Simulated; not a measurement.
**CsCl: energy along a strain**

CsCl, Fm-3m, a = 7.020 Å (as given, not relaxed at this level: -0.1 GPa). This isn't the usual stable structure of the compound. The program: r2SCAN, PAW, 500 eV, Γ-centred 6×6×6 mesh on 2 atoms, Gaussian smearing 0.05 eV; no spin polarisation. Cell vectors (Å): 0.000 3.510 3.510; 3.510 0.000 3.510; 3.510 3.510 0.000. The cell is strained by x per cent times the pattern (1 1 0 0 0 0) in the order xx yy zz yz xz xy (engineering shears), with fractional coordinates held. y is the free energy over the start, V0 = 43.244 Å³/atom. Points with a strain past 8.5 % were computed too (3) and aren't used here.

| x (%) | y (meV/atom) |
| --- | --- |
| -7.50 | ? |
| -5.00 | 29.65 |
| -2.50 | 5.96 |
| 0.00 | 0.00 |
| 2.50 | 6.67 |
| 5.00 | 22.14 |
| 7.50 | 43.50 |

Q: Fit y = c1 x + c2 x² + c3 x³ to the other rows, get the stiffness along the pattern, and predict the missing energy.

A: Least squares on the rows shown. y = 0.30976 x + 1.0381 x² − 0.041013 x³. The clamped-ion stiffness p·C·p = 2 × 10.38 eV × 160.2 / 43.244 Å³ = 77 GPa; c1 is there for the stress left in the start, which by itself gives a slope of 0.44 meV/atom per %. At x = -7.50 the fit asked for gives 73.37 meV/atom. The run gave 77.77 meV/atom, so the fit is 4.40 meV/atom too low, 5.7 % of the span of the series, against an rms of 0.22 meV/atom on the fitted rows. The row lies outside the fitted range. With a term in x⁴ added, a fit to the same known rows predicts 77.19 meV/atom, so most of the miss is curvature that the known rows already hold.

Run times: 10 of the runs behind this (r2SCAN single point; inputs of 2 atoms) needed 4.6 to 6.5 s of wall time each (median 6.2 s), on one thread of Arm Neoverse V1. Launch command: `dft run input.yaml --threads 1 --pin off --max-ram 2560MiB --backend cpu --events-out ev --progress --plain --runs-dir out`. The hosts were shared with other jobs. The program was a development build.
